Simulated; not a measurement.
# GdZn: the effect of functional

Crystal: GdZn.

```
Gd Zn
1.0
     3.61800    0.00000    0.00000
     0.00000    3.61800    0.00000
     0.00000    0.00000    3.61800
Gd Zn
1 1
Direct
  0.00000 0.00000 0.00000
  0.50000 0.50000 0.50000
```

Alike in all runs:

```yaml
Program: an electronic-structure code
Task: band structure
Potentials_or_basis: all-electron LAPW, scalar-relativistic
Cutoff: 197 eV (chosen from the basis error)
Basis_error_allowed: 0.001 eV/atom
k_mesh: 7 × 7 × 7
Occupations: fermi-dirac, width 0.05 eV
Spin: collinear spin, ferromagnetic start
Starting_moments: "[7.0, 0.0] μB"
```

Task: One run gave: pressure -3.7 GPa; moment 7.43 μB. Which functional did it use?
A. PBEsol
B. r2SCAN
C. LDA

Result: A.

| functional | pressure (GPa) | moment (μB) |
| --- | --- | --- |
| PBEsol | -3.7 | 7.43 |
| LDA | -6.0 | 7.34 |
| r2SCAN | -1.6 | 7.63 |

Caveats: an open f shell can end in a state above the lowest.

Wall-clock times with 2 atoms in the input: LDA band structure, 25 s; PBEsol band structure, 27 s; r2SCAN band structure, 42 s. They ran on 2 threads of Arm Neoverse N1. Each time covers all that its run computed. The hosts were shared, and the program was a development build.
